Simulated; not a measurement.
The system is GaAs.

```
As Ga
1.0
    -2.47805    2.63170    1.48483
     2.47805   -2.63170    1.48483
     2.47805    2.63170   -1.48483
As Ga
1 1
Direct
  0.95242 0.95242 0.00000
  0.60206 0.10206 0.50000
```

Measurements of this composition are mostly on another form, of space group No. 216.

| Quantity | Value |
| --- | --- |
| Program | unnamed code |
| Task | relaxation of cell and atoms |
| Functional | PBEsol |
| Potentials or basis | built-in PAW |
| Cutoff | 420 eV (not typed: the program's choice for these potentials) |
| k mesh | 10 × 10 × 10 |
| Occupations | fermi-dirac, width 0.05 eV |
| Spin | no spin polarisation |

At the start: volume 19.37 Å³/atom.

Q: Where does the relaxation end?

A: It ends after 8 steps and the volume is 18.28 Å³/atom (-5.6 %); space group I-4m2 (No. 119, to 0.05 Å).

The path:
| step | energy change (eV) | largest force (eV/Å) | volume (Å³) |
| --- | --- | --- | --- |
| 1 | 0.0000 | 0.0212 | 38.73 |
| 2 | -0.0251 | 0.0338 | 35.86 |
| 3 | -0.0313 | 0.0520 | 36.57 |
| 4 | -0.0395 | 0.0577 | 36.93 |
| 5 | -0.0425 | 0.0351 | 36.73 |
| 6 | -0.0437 | 0.0012 | 36.56 |
| 7 | -0.0437 | 0.0007 | 36.56 |
| 8 | -0.0432 | 0.0006 | 36.56 |

Final structure:
```
CELL_PARAMETERS angstrom
-2.53459 2.53708 1.42136
2.53459 -2.53708 1.42136
2.53459 2.53708 -1.42136
ATOMIC_POSITIONS crystal
As 0.90317 0.90317 0.00000
Ga 0.65130 0.15130 0.50000
```

Caveat: the plane-wave basis is chosen anew once the cell has moved, so the energies of steps on either side of that aren't comparable; the PAW data sets come from PBE, with cores solved anew for the run's functional, which leaves a small shift of forces and pressure.

Cost: the PBEsol cell relaxation behind this (2 atoms in its input) took 71 s on 2 threads of Arm Neoverse V1, with a peak memory of 0.45 GiB. Launch command: `dft run input.yaml --threads 2 --pin off --max-ram 5632MiB --backend cpu --events-out ev --progress --plain --runs-dir out`. The host was shared, and the program was a development build.
